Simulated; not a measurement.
# Two states of FeBiO3

```
Bi Fe O
1.0
     2.80883    1.62168    4.66278
    -2.80883    1.62168    4.66278
     0.00000   -3.24335    4.66278
Bi Fe O
2 2 6
Direct
  0.00000 0.00000 0.00000
  0.50000 0.50000 0.50000
  0.22182 0.22182 0.22182
  0.72182 0.72182 0.72182
  0.40214 0.52234 0.93644
  0.93644 0.40214 0.52234
  0.52234 0.93644 0.40214
  0.43644 0.02234 0.90214
  0.02234 0.90214 0.43644
  0.90214 0.43644 0.02234
```

Level: PBE; 420 eV; 4×4×4 Γ-centred mesh; fermi-dirac occupations (width 0.1 eV); the program, fixed geometry.

State A: Fe3 down, Fe4 up (collinear spin). State B: Fe3 up, Fe4 up (collinear spin).

Question: Which state is lower, and how do they differ?

Answer: State A is lower by 72.7 meV an atom at zero smearing; in free energy at this smearing B lies +62.8 meV an atom from A.

```csv
state,free energy (meV/atom),largest moment in a small sphere (μB),net moment (μB/cell),gap on mesh (eV),pressure (GPa),largest force (eV/Å)
A,0.0,3.49,0.00,0.95,-0.5,0.29
B,62.8,3.22,8.12,metal,-1.2,0.43
```

Origin: a database entry at a rescaled volume. Caveats: no spin-orbit coupling, which can shift this gap by tenths of an eV; gaps of Fe, Co and Ni magnets come out low on these datasets; semilocal functionals often miss the gap of such magnets; the k mesh is coarse if the cell is a metal.

Of two timed runs behind this (inputs of 10 atoms), the shorter needed 60 s of wall time and the longer 1.9 min, on 2 threads (processor not recorded). The program was a development build.
